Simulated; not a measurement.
SrYGa3O7: field gradients at two levels of theory

Cell: a Materials Project structure (computed, not necessarily an observed phase), taken as it stands.

Space group Cmm2 (No. 35); a = 11.1752, b = 11.5015, c = 5.2984 Å.

```csv
site,Wyckoff,site symmetry,x,y,z
Sr,4e,m..,0.5000,0.6625,0.5085
Y,4d,.m.,0.6596,0.0000,0.4821
Ga5,4e,m..,0.5000,0.8609,0.9647
Ga6,4d,.m.,0.8498,0.0000,0.0326
Ga9,4c,..2,0.2500,0.2500,0.0083
O11,2a,mm2,0.0000,0.0000,0.1757
O12,2b,mm2,0.5000,0.0000,0.7785
O13,4e,m..,0.5000,0.8764,0.3081
O14,4d,.m.,0.8406,0.0000,0.6919
O17,8f,1,0.6269,0.7915,0.7956
O18,8f,1,0.7767,0.1216,0.2177
```

One atom of each set is listed; the run and its k-mesh use a cell of 24 atoms with edges of 8.02, 8.02, 5.30 Å.

First run. All values are calculated (DFT, PBE, plane waves and PAW, scalar-relativistic, 420 eV cutoff, Γ-centred 3×3×5 k-points, Fermi–Dirac smearing 0.02 eV), not measured.

| site | V_zz (10²¹ V/m²) | η |
| --- | --- | --- |
| Sr | -8.37 | 0.63 |
| Y | -11.67 | 0.27 |
| Ga5 | -6.13 | 0.69 |
| Ga6 | -6.89 | 0.47 |
| Ga9 | 3.44 | 0.66 |
| O11 | 6.14 | 0.61 |
| O12 | -3.52 | 0.34 |
| O13 | 7.06 | 0.12 |
| O14 | 6.84 | 0.32 |
| O17 | -5.44 | 0.56 |
| O18 | -5.59 | 0.64 |

Second run. The same atoms and settings, except that the functional is r2SCAN and the cutoff is 500 eV.

Task: What does the second run give?

Result: 

```json
{"site": "Sr", "V_zz": "-8.65", "η": "0.63", "change of V_zz": "-0.28"}
{"site": "Y", "V_zz": "-11.99", "η": "0.25", "change of V_zz": "-0.32"}
{"site": "Ga5", "V_zz": "-6.43", "η": "0.66", "change of V_zz": "-0.30"}
{"site": "Ga6", "V_zz": "-7.20", "η": "0.47", "change of V_zz": "-0.31"}
{"site": "Ga9", "V_zz": "3.49", "η": "0.61", "change of V_zz": "+0.05"}
{"site": "O11", "V_zz": "5.89", "η": "0.62", "change of V_zz": "-0.25"}
{"site": "O12", "V_zz": "-3.36", "η": "0.27", "change of V_zz": "+0.16"}
{"site": "O13", "V_zz": "7.06", "η": "0.14", "change of V_zz": "0.00"}
{"site": "O14", "V_zz": "6.75", "η": "0.31", "change of V_zz": "-0.09"}
{"site": "O17", "V_zz": "-5.34", "η": "0.49", "change of V_zz": "+0.10"}
{"site": "O18", "V_zz": "-5.44", "η": "0.61", "change of V_zz": "+0.15"}
```

The largest change of V_zz is on Y, from -11.67 to -11.99. In per cent, |V_zz| changes by +3 on Sr, +3 on Y, +2 to +5 on Ga, -4 to 0 on O (all sites that start above 0.5).

Without spin–orbit coupling (the program notes it for Sr and Y) the gradients can shift by some per cent, and by up to a factor of two, as the program warns.
For the second run: At this cell the principal stresses reach 5 GPa in size with r2SCAN, which can matter for small gradients. The largest force is 0.4 eV/Å, so the atoms aren't at the calculated equilibrium and relaxing them would move these values.

Of two timed runs behind this (inputs of 24 atoms), the shorter took 1.8 min of wall time and the longer 3.2 min, on one thread of Arm Neoverse V1. Launch command: `dft run input.yaml --threads 1 --pin off --max-ram 2560MiB --backend cpu --events-out ev --progress --plain --runs-dir out`. The hosts were shared with other jobs. The program was a development build.
